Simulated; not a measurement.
# Ge: equation of state with LDA

The system is Ge.

```
Ge
1.0
     4.05040    0.00000    0.00000
    -2.02520    3.50775    0.00000
     0.00000    0.00000   10.99336
Ge
4
Direct
  0.66667 0.33333 0.41485
  0.33333 0.66667 0.91485
  0.00000 0.00000 0.47745
  0.00000 0.00000 0.97745
```

This isn't the form of Ge at room conditions, which is diamond.

| Quantity | Value |
| --- | --- |
| Program | unnamed code |
| Task | equation of state |
| Functional | LDA |
| Potentials or basis | built-in PAW |
| Cutoff | 420 eV |
| Density cutoff | 1680 eV |
| k mesh | 6 × 6 × 2 |
| Occupations | fermi-dirac, width 0.05 eV |
| Spin | no spin polarisation |

- Equilibrium volume: 35.93 Å³/atom (rough: see the caveat)
- Bulk modulus at fixed shape and positions: 39 GPa (rough)

Energy against volume, from the lowest point:
| volume (Å³/atom) | energy (meV/atom) |
| --- | --- |
| 36.705 | 0.00 |
| 37.486 | 5.49 |
| 38.267 | 13.91 |
| 39.048 | 24.90 |
| 39.829 | 38.14 |
| 40.610 | 53.25 |
| 41.391 | 69.80 |

All runs of the series together: 25 s on 2 threads of Intel(R) Xeon(R) Platinum 8375C CPU @ 2.90GHz (Ice Lake) (shared host).

Caveat: the minimum lies near or beyond the end of the volumes run; the cell was scaled at fixed shape and fractional positions, which overstates the stiffness of a crystal with free parameters, most of all of layers and chains.
